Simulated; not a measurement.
HgF2 with indium replacing Hg: Gradients around a point defect

Defect: indium replacing Hg, cell charge +1, 24 atoms; a supercell of HgF2 (fluorite type, Fm-3m) built from a Materials Project structure (computed, not necessarily an observed phase), with all atoms left at the host's positions.

Space group Fm-3m (No. 225); a = 11.1127 Å.

```
site  Wyckoff  site symmetry       x       y       z
  In       4a           m-3m  0.0000  0.0000  0.0000
 Hg2      24d           m.mm  0.2500  0.2500  0.0000
 Hg8       4b           m-3m  0.5000  0.5000  0.5000
  F9      32f            .3m  0.3750  0.3750  0.3750
 F12      32f            .3m  0.8750  0.6250  0.6250
```

One atom of each set is listed; the run and its k-mesh use a cell of 24 atoms with edges of 7.86, 7.86, 7.86 Å.

Level of theory: DFT, PBE, plane waves and PAW, scalar-relativistic, 420 eV cutoff, Γ-centred 3×3×3 k-points, Fermi–Dirac smearing 0.01 eV, cell charge +1.

Conventions: |V_zz| ≥ |V_yy| ≥ |V_xx|, η = (V_xx − V_yy)/V_zz, C_Q = eQV_zz/h.

Moments used: Q(115In) = 772.0 mb; Q(201Hg) = 387.0 mb. A dash for C_Q marks nuclei without such a moment.

Problem. What gradients do the nuclei at and around the defect feel?

Solution. The run is not spin-polarised.

```csv
site,atoms alike,distance (Å),V_zz (10²¹ V/m²),η,C_Q (MHz)
In,1,0.00,0.00,–,0
F12,8,2.41,3.60,0.00,–
Hg2,6,3.93,-1.84,0.67,-17.3
F9,8,4.61,-0.43,0.00,–
Hg8,1,5.56,0.00,–,0
```

In the pure host every site is cubic and has no gradient, so all of these come from the defect and its images.

The impurity has 8 F at 2.41 Å.

The defect repeats with the cell of 24 atoms, so it feels its images. Hg2, F9 and Hg8 lie about as near to a second image as to the first, so V_zz and η there (zeros too) aren't those beside a lone defect. A uniform background compensates the cell's charge. Spin–orbit coupling is left out, which by the program's warning shifts gradients at and beside heavy atoms such as Hg by some per cent, and by up to a factor of two. With a gap of 0.6 eV on this mesh, small gradients can still move by 0.1 × 10²¹ V/m² or more as the k-mesh gets denser. The neighbours have not yet relaxed around the defect (largest force 1.3 eV/Å), and relaxing can change the values around it severalfold.

The run took 18 s of wall time (19 s of CPU time) and 0.84 GiB at its peak, on 1 thread of AMD EPYC 9R14 (Zen 4) (x86_64; 2 cores open to the job, memory cap 3.0 GiB, no GPU), a shared host with a load of 0.6 a core.
